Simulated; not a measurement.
GaAs, 2 atoms in the cell. The structure is orthorhombic, space group Imm2 (No. 44). The conventional cell has a = 4.956 Å, b = 5.263 Å, c = 2.970 Å, α = 90.00°, β = 90.00°, γ = 90.00°. As (site symmetry mm2) is surrounded by 4 Ga at 2.67 to 2.69 Å and 2 As at 2.97 Å. Ga (site symmetry mm2) has 4 As at 2.67 to 2.69 Å and 2 Ga at 2.97 Å as nearest neighbours. Measurements of this composition are mostly on another form, of space group No. 216.

| Property | Result |
| --- | --- |
| Program | unnamed code |
| Task | band structure |
| Functional | HSE06 |
| Potentials or basis | built-in PAW |
| Cutoff | 420 eV (not typed: the program's choice for these potentials) |
| k mesh | 5 × 5 × 5 |
| Occupations | fermi-dirac, width 0.05 eV |
| Spin | no spin polarisation |
| Path | [["G", "X", "L", "T", "W", "R", "X1", "Z", "G", "Y", "S", "W"], ["L1", "Y"], ["Y1", "Z"]] |
| Points for each segment of the path | 4 |

Hardware: 1 × NVIDIA H100 80GB HBM3 with 2 threads of AMD EPYC 7R13 Processor (Zen 3), with other jobs on the host.

Task: Estimate the wall time of this run.

Result: Wall time 53 s on 1 × NVIDIA H100 80GB HBM3 with 2 threads of AMD EPYC 7R13 Processor (Zen 3), on a shared host, peak memory 2.1 GiB. Counts: scf iterations 25, plane waves 777, k points 27, bands 20.
